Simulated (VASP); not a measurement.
# Relaxation of the cell: assorted systems

PBE, VASP 6.6.1. Cutoff, mesh and other numerical settings are chosen for each system.

| System | Space group | k mesh | Volume (Å³) |
|---|---|---|---|
| TiSe₂ | P-3m1 | 6 × 6 × 3 | ? |
| SnSe | Fm-3m | 8 × 8 × 8 | 55.569 |
| PtSe₂ | P-3m1 | 6 × 6 × 4 | 75.665 |
| Rh | Fm-3m | 16 × 16 × 16 | 14.043 |
| Cd | P6_3/mmc | 14 × 14 × 7 | 45.691 |
| Sb | R-3m | 6 × 6 × 6 | 64.206 |
| MoTe₂ | P6_3/mmc | 6 × 6 × 2 | 165.684 |
| Bi | R-3m | 10 × 10 × 10 | 73.623 |

What does the same calculation give for TiSe₂?

## Answer

Volume (Å³): 72.738.

Limits: Where layers or molecules are held by dispersion, a functional without it leaves their spacing and the volume unphysical.

## Input for Rh (Fm-3m)

INCAR.step1:
```
SYSTEM = Rh
GGA = PE
ISMEAR = 1
SIGMA = 0.05
LWAVE = .False.
LCHARG = .False.
NSW = 80
PREC = Accurate
LASPH = .True.
LREAL = .False.
ALGO = Normal
EDIFF = 1E-7
NELM = 120
GGA_COMPAT = .False.
IBRION = 2
ISIF = 3
EDIFFG = -0.002
NELMIN = 4
ENCUT = 640
POTIM = 0.5
```

INCAR.step4, as INCAR.step1 but for:
```
- NSW = 80
- IBRION = 2
- ISIF = 3
- EDIFFG = -0.002
- NELMIN = 4
- POTIM = 0.5
+ ISIF = 2
```

KPOINTS:
```
Automatic mesh
0
Gamma
  16 16 16
  0 0 0
```

POSCAR.step1:
```
Rh
1.0
    0.0000000000      1.8978500000      1.8978500000
    1.8978500000      0.0000000000      1.8978500000
    1.8978500000      1.8978500000      0.0000000000
Rh
1
Direct
    0.0000000000      0.0000000000      0.0000000000
```

Commands (each step's output is kept before the next begins):
```
cat potpaw_PBE.64/Rh_pv/POTCAR > POTCAR
cp INCAR.step1 INCAR
cp POSCAR.step1 POSCAR
mpirun -np 1 vasp_std > vasp.out
cp CONTCAR POSCAR
mpirun -np 1 vasp_std > vasp.out
cp CONTCAR POSCAR
mpirun -np 1 vasp_std > vasp.out
cp CONTCAR POSCAR
cp INCAR.step4 INCAR
mpirun -np 1 vasp_std > vasp.out
```

Time and hardware: 8 timed runs behind this (PBE cell relaxation) took 69 s to 40 min of wall time each (median 2.9 min), on 1 to 8 MPI ranks of various AMD EPYC and Intel Xeon processors. The hosts were shared with other jobs, which can slow a run.
